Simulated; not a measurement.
# What moves the gap on the k mesh of ZnSe?

```yaml
crystal:
  lattice:
    - [0.00000, 2.83380, 2.83380]
    - [2.83380, 0.00000, 2.83380]
    - [2.83380, 2.83380, 0.00000]
  atoms:
    - { symbol: Zn, position: [0.00000, 0.00000, 0.00000] }
    - { symbol: Se, position: [0.75000, 0.75000, 0.75000] }
```

Atoms are numbered in the order listed.

The cell is COD entry 9008857, as deposited and not checked against the literature; nothing was relaxed.

The calculation used DFT, PBE, all-electron LAPW, scalar-relativistic.

Numerical set-up: a Γ-centred 8×8×8 k mesh, Fermi–Dirac smearing of 0.03 eV, basis error target 1 meV/atom, no spin polarisation.

Semilocal functionals give too small gaps.

In this reference run the gap on the k mesh is 1.29 eV. Each change below is made alone, on the same k mesh, with fractional coordinates held unless an atom is moved; x, y and z are the Cartesian axes.

Q: Order the changes by the shift of the gap on the k mesh, most negative first.
A. no relativity
B. spin-orbit coupling on
C. equal xy, yz and zx engineering shear strains of +1 %
D. atom 2 (Se) moved by (0.0354, 0.0354, 0.0000) Å
E. functional lda
F. x and y strained by +3 %, z held

A: F (-0.30 eV), E (-0.26 eV), B (-0.12 eV), D (-0.05 eV), C (-0.02 eV), A (+0.57 eV).

Cost: 7 timed runs behind this (inputs of 2 atoms) needed 21 s to 1.9 min of wall time each (median 32 s), on one thread of Arm Neoverse V2 or Intel Xeon Platinum 8259CL (Skylake/Cascade Lake), where recorded. Some hosts were shared, and the program was a development build.
